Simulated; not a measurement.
# AgPd: varying the input, part 2 of 2

The task: vary one input for AgPd at random, run each variation, and where one fails, undo its changes one group at a time.

DFT PBE, scalar-relativistic, plane waves, PAW for the reference; the trials change it, as their inputs show.

These settings were drawn at random to show what each does; none of the numbers is a converged property of the crystal.

The input of step 2, to which the differences refer:

```yaml
crystal:
  lattice:
    - [1.4119428162, 0.815185565, 4.6343553347]
    - [-1.4119428162, 0.815185565, 4.6343553347]
    - [0.0, -1.6303711301, 4.6343553347]
  atoms:
    - { symbol: Ag, position: [0.0, 0.0, 0.0] }
    - { symbol: Pd, position: [0.5, 0.5, 0.5] }
basis:
  ecutwfc: 420
kpoints:
  mp_grid: { grid: [6, 6, 6] }
hamiltonian:
  xc: pbe
scf:
  occupations: { method: gaussian, width: 0.1 }
output:
  forces: true
  stress: true
  eigenvalues: true
```

## (7) Trial 4

input.yaml, as its differences from that of step 2:

```diff
@@ -9,9 +9,16 @@
 basis:
-  ecutwfc: 420
+  ecutwfc: "22 Ha"
+  xc_grid: 3
 kpoints:
-  mp_grid: { grid: [6, 6, 6] }
+  mp_grid: { kspacing: 0.65 }
 hamiltonian:
-  xc: pbe
+  xc: rpbe
+  hubbard:
+    sites: [{ species: Pd, l: d, u_eff: 2.9 }]
+    projectors: ortho-atomic
 scf:
   occupations: { method: gaussian, width: 0.1 }
+  n_extra_bands: 5
+  max_iter: 30
+  convergence: { dr2_threshold: "1e-10 eV" }
 output:
```

Command:

```bash
$ dft run input.yaml --threads 1 --pin off --max-ram 1331MiB --backend cpu --events-out ev --progress --plain --runs-dir out
```

The program printed (excerpt; [...] marks lines left out):

```text
Warning: RAYON_NUM_THREADS=1 ignored (pool sized by the plan → 1); use --threads N
[...]
scf.n_extra_bands = 5 over 19 filled bands (N_el = 37.0): the run solves 24 bands
[...]
Pseudopotentials: kind: paw
Pseudopotential: Ag, paw, valence charge 19, recommended cutoff 420 eV (normal), Ag.paw
Pseudopotential: Pd, paw, valence charge 18, recommended cutoff 420 eV (normal), Pd.paw
Functional definition: RPBE
[...]
Crystal: 2 atoms, lattice volume = 32.005 Å³
Basis set: ecut = 598.650497411736 eV, 1075 PW (Γ), FFT grids on a1−a3, a2−a3, a3, exchange–correlation on 72×72×120 points (27 copies of the dense FFT grid, shifted against one another)
Bands: 24, of which v1, the nominal top of the filled ones, is band 19 counted from 1 (18 counted from 0)
Symmetry: 12 space group operations
Space group: R-3m (ITA 166), of the structure as read, at distance tolerance 3.2e-5 Å
k-points: 19 of 125
[...]
SCF iter   1: F=—  HF=-14580.351962 eV  |F-HF|=—  |Δ(HF+E_count)|=         —  Δρ=1.64e-1  dr2=1.31e1  ethr=3.10e-3  ⟨swp⟩=5.1  Hψ=1778  notcnv=0
[...]
SCF iter  12: F=-14578.432678 eV  HF=-14578.432678 eV  |F-HF|=1.64e-11  |Δ(HF+E_count)|=  2.91e-11  Δρ=2.26e-7  dr2=1.68e-11  ethr=1.00e-12  ⟨swp⟩=8.2  Hψ=1736  notcnv=0
[...]
SCF converged after 12 iterations
Free energy (F): -14578.432678 eV
[...]
E sigma→0 (E₀):  -14578.428126 eV
Entropy (-TS):   -0.009103 eV (-4.552 meV/atom)
Fermi energy:    17.846490 eV
[...]
--- Forces (eV/Å), atoms counted from 1 ---
  atom   1  Ag    -0.00000000     0.00000000     0.00000000
  atom   2  Pd     0.00000000     0.00000000     0.00000000
[...]
--- Stress (GPa, compression-positive) ---
       10.456151       0.000000       0.000000
        0.000000      10.456151       0.000000
        0.000000       0.000000       6.822942
  P = ⅓ Tr σ = 9.2451 GPa (92.451 kbar)
--- Band table (eV; the first three rows and the last of 19) ---
[... band rows left out ...]
[...]
Occupation matrices written to <dir>
```

Wall time 5.5 s (1 thread of an x86-64 CPU, shared host); peak memory 0.35 GiB.

The run converges in 12 SCF iterations on 19 irreducible k-points: pressure 9.25 GPa, no gap on the mesh. It warns that the count of filled bands differs between k-points. Under a U the state reached may not be the lowest.

## (8) Trial 5

input.yaml reads:

```yaml
crystal:
  lattice:
    - [1.487804023, 0.8589840532, 4.8833511044]
    - [-1.487804023, 0.8589840532, 4.8833511044]
    - [0.0, -1.7179681064, 4.8833511044]
  atoms:
    - { symbol: Ag, position: [0.0, 0.0, 0.0] }
    - { symbol: Pd, position: [0.5, 0.5, 0.5] }
basis:
  ecutwfc: 300
kpoints:
  mp_grid: { grid: [6, 6, 6] }
hamiltonian:
  xc: pbe
scf:
  occupations: { method: fermi_dirac, width: "600 K" }
output:
  forces: true
  stress: true
  eigenvalues: true
  polarization: {}
```

Command:

```bash
$ dft run input.yaml --threads 1 --pin off --max-ram 1331MiB --backend cpu --events-out ev --progress --plain --runs-dir out
```

The program printed:

```text
Error: output.polarization with scf.occupations: <smearing|tetrahedron|explicit> — the Berry phase is that of a manifold of filled bands, the same in number at every k-point — a smearing, tetrahedron or explicit fill defines no such manifold; use scf.occupations.method: fixed on an insulating deck
```

Wall time 0.04 s (1 thread, shared host); peak memory 0.04 GiB.

The program refuses the input.

## (9) Trial 5, with the occupations set back

input.yaml, as its differences from that of step 8:

```diff
@@ -15,3 +15,3 @@
 scf:
-  occupations: { method: fermi_dirac, width: "600 K" }
+  occupations: { method: gaussian, width: 0.1 }
 output:
```

Command:

```bash
$ dft run input.yaml --threads 1 --pin off --max-ram 1331MiB --backend cpu --events-out ev --progress --plain --runs-dir out
```

The program printed:

```text
Error: output.polarization with scf.occupations: <smearing|tetrahedron|explicit> — the Berry phase is that of a manifold of filled bands, the same in number at every k-point — a smearing, tetrahedron or explicit fill defines no such manifold; use scf.occupations.method: fixed on an insulating deck
```

It took 0.04 s on 1 thread, shared host; peak memory 0.04 GiB.

The program refuses the input.

## (10) Trial 5, with the outputs asked set back

input.yaml, as its differences from that of step 9:

```diff
@@ -20,2 +20 @@
   eigenvalues: true
-  polarization: {}
```

Command:

```bash
$ dft run input.yaml --threads 1 --pin off --max-ram 1331MiB --backend cpu --events-out ev --progress --plain --runs-dir out
```

The program printed (excerpt; [...] marks lines left out):

```text
Warning: basis.ecutwfc = 300 eV is below the records' recommended 420 eV, and the density's cutoff is lower with it unless basis.ecutrho_ratio is high enough to keep the records' density cutoff: compare with a run at a higher cutoff
Warning: RAYON_NUM_THREADS=1 ignored (pool sized by the plan → 1); use --threads N
[...]
Pseudopotentials: kind: paw
Pseudopotential: Ag, paw, valence charge 19, recommended cutoff 420 eV (normal), Ag.paw
Pseudopotential: Pd, paw, valence charge 18, recommended cutoff 420 eV (normal), Pd.paw
Functional definition: PBE
[...]
Crystal: 2 atoms, lattice volume = 37.446 Å³
Basis set: ecut = 300 eV, 457 PW (Γ), FFT grids on a1−a3, a2−a3, a3, exchange–correlation on 36×36×60 points (8 copies of the dense FFT grid, shifted against one another)
Bands: 23, of which v1, the nominal top of the filled ones, is band 19 counted from 1 (18 counted from 0)
Symmetry: 12 space group operations
Space group: R-3m (ITA 166), of the structure as read, at distance tolerance 3.3e-5 Å
k-points: 32 of 216
[...]
SCF iter   1: F=—  HF=-14563.058731 eV  |F-HF|=—  |Δ(HF+E_count)|=         —  Δρ=1.20e-2  dr2=2.38e-2  ethr=1.77e-3  ⟨swp⟩=4.9  Hψ=2755  notcnv=0
[...]
SCF iter   6: F=-14563.054156 eV  HF=-14563.054156 eV  |F-HF|=6.03e-8  |Δ(HF+E_count)|=   3.30e-7  Δρ=1.59e-5  dr2=9.00e-8  ethr=2.70e-10  ⟨swp⟩=5.8  Hψ=2918  notcnv=0
[...]
SCF converged after 6 iterations
Free energy (F): -14563.054156 eV
[...]
E sigma→0 (E₀):  -14563.051488 eV
Entropy (-TS):   -0.005335 eV (-2.668 meV/atom)
Fermi energy:    14.477116 eV
[...]
--- Forces (eV/Å), atoms counted from 1 ---
  atom   1  Ag     0.00000000     0.00000000    -0.00000000
  atom   2  Pd    -0.00000000    -0.00000000     0.00000000
[...]
--- Stress (GPa, compression-positive) ---
      -12.680728      -0.000000       0.000000
       -0.000000     -12.680728       0.000000
        0.000000       0.000000     -12.387841
  P = ⅓ Tr σ = -12.5831 GPa (-125.831 kbar)
--- Band table (eV; the first three rows and the last of 32) ---
  k-point 0: bands = ["-76.7052", "-68.9240", "-40.1445", "-40.1318", "-40.1318", "-34.5962", "-34.5962", "-34.5581", "8.4257", "9.7321", "10.7122", "10.7122", "11.4403", "11.4403", "11.9444", "12.9622", "12.9622", "14.0392", "14.0392", "15.4169", "19.1790", "30.2859", "31.0090"]
[...]
```

Wall time 2.6 s (1 thread of an x86-64 CPU, shared host); peak memory 0.3 GiB.

The run converges in 6 SCF iterations on 32 irreducible k-points: energy 254 meV per atom above the reference, pressure -12.58 GPa, no gap on the mesh. It warns that the cutoff lies under the recommended one.

## (11) Trial 6

input.yaml reads:

```yaml
crystal:
  lattice:
    - [1.4119428162, 0.815185565, 4.6343553347]
    - [-1.4119428162, 0.815185565, 4.6343553347]
    - [0.0, -1.6303711301, 4.6343553347]
  atoms:
    - { symbol: Ag, position: [0.036, 0.595, 0.83] }
    - { symbol: Pd, position: [0.536, 1.095, 1.33] }
basis:
  ecutwfc: 420
  precision: f64
kpoints:
  mp_grid: { grid: [3, 3, 3], shift: [0.25, 0.25, 0.25] }
hamiltonian:
  xc: pbe
scf:
  occupations: { method: cold, width: 0.0016 }
  mixing: { algorithm: anderson }
  max_iter: 73
output:
  forces: true
  stress: true
  eigenvalues: true
```

Command:

```bash
$ dft run input.yaml --threads 1 --pin off --max-ram 1331MiB --backend cpu --events-out ev --progress --plain --runs-dir out
```

The program printed (excerpt; [...] marks lines left out):

```text
[...]
SCF converged after 11 iterations
Stability not checked: this state was not tested for a lower state beside it, because cold or Methfessel-Paxton smearing, or corrected tetrahedra, fill the levels in a way that the test cannot read (fill_not_monotonic; see scf.lower_state_search)
Free energy (F): -14563.131384 eV
[...]
E sigma→0 (E₀):  -14563.131385 eV
Entropy (-TS):   0.000003 eV (0.002 meV/atom)
Fermi energy:    17.363745 eV
[...]
--- Forces (eV/Å), atoms counted from 1 ---
  atom   1  Ag     0.00000000     0.00000000    -0.00000000
  atom   2  Pd     0.00000000     0.00000000     0.00000000
[...]
--- Stress (GPa, compression-positive) ---
        8.957281       0.000000       0.000000
        0.000000       8.957281       0.000000
        0.000000       0.000000      -1.733879
  P = ⅓ Tr σ = 5.3936 GPa (53.936 kbar)
--- Band table (eV; the first three rows and the last of 10) ---
  k-point 0: bands = ["-73.4867", "-65.8333", "-37.0042", "-36.8577", "-36.8577", "-31.5077", "-31.5077", "-31.4331", "10.9133", "12.3655", "13.8012", "13.8012", "14.5752", "14.5752", "14.7535", "15.9823", "15.9823", "17.3624", "17.3624", "18.2290", "24.0263", "34.2034", "34.8133"]
[...]
```

Run time: 2.4 s. Hardware: 1 thread of an x86-64 CPU, shared host; peak memory 0.29 GiB.

The run converges in 11 SCF iterations on 10 irreducible k-points: energy 214 meV per atom above the reference, pressure 5.39 GPa, no gap on the mesh.

## (12) The trials side by side

What follows sums up all 2 parts.

```
trial                                                                                                                           keys drawn  first outcome                            set back  last run, energy against the reference (per atom)  its CPU time
    1                                                                                   the occupations, the spin settings, the functional      converged                                none                                                n/a           3 s
    2                                                      the Hubbard term, the k-points, the occupations, the density cutoff, the solver      converged                                none                                                n/a         7.8 s
    3                                                                                            the structure, the SCF limits, the mixing        refused                       the structure                                           0.00 meV         3.6 s
    4  the Hubbard term, the band count, the wavefunction cutoff, the SCF limits, the k-points, the functional, the grid and accuracy keys      converged                                none                                                n/a           5 s
    5                                                           the structure, the wavefunction cutoff, the occupations, the outputs asked        refused  the occupations, the outputs asked                                            254 meV         2.3 s
    6                                                 the structure, the k-points, the mixing, the occupations, the grid and accuracy keys      converged                                none                                            214 meV           2 s
```

Of the 6 drawn inputs in this table 4 converged at once. Energies (at zero smearing) are compared only where functional, U, dispersion, potentials, charge, fields and number of atoms are the reference's. Settings here are deliberately varied, not converged.
